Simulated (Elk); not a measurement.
The system is MnO.

```
Mn O
1.0
     0.00000    2.22391    2.22391
     2.22391    0.00000    2.22391
     2.22391    2.22391    0.00000
Mn O
1 1
Direct
  0.00000 0.00000 0.00000
  0.50000 0.50000 0.50000
```

The cell is a database's computed one.

Base run:

```yaml
Program: Elk 11.2.3 (patched build)
Functional: PBEsol
Potentials_or_basis: APW+lo
rgkmax: 8
k_mesh: 8 × 8 × 8
Occupations: fermi-dirac, width 0.05 eV
Spin: collinear spin, ferromagnetic start
Seed_fields_in_the_spheres: "[4.0, 0.0] a.u."
```

Its results: band gap on the k mesh none (metal or under the smearing width); net moment 4.73 μB per cell; site moments Mn +4.26; O +0.20 μB.

Q: The run is repeated on the same cell with these changes: hubbard terms from none to Mn d U = 6 eV. What comes out?

A: Band gap on the k mesh 0.39 eV, indirect (least direct gap 2.60 eV); net moment -5.00 μB per cell; site moments Mn -4.60; O -0.13 μB.

The U term pushes filled and empty states of the shell apart.

Caveats: no other magnetic states were tried; a cell with one magnetic atom can't hold antiferromagnetic order, which such compounds often take; semilocal functionals often make such compounds metallic where correlation or magnetic order opens a gap, which also shifts bond lengths (some runs); the moments came out against the seed fields (some runs); their overall sign has no meaning (some runs).

A k mesh can miss the band edges.

Run times: of two timed runs behind this (inputs of 2 atoms), the shorter took 88 s of wall time and the longer 90 s, on 2 threads of Arm Neoverse V1. Launch command: `OMP_NUM_THREADS=2 elk`. The hosts were shared, so the times are rough.
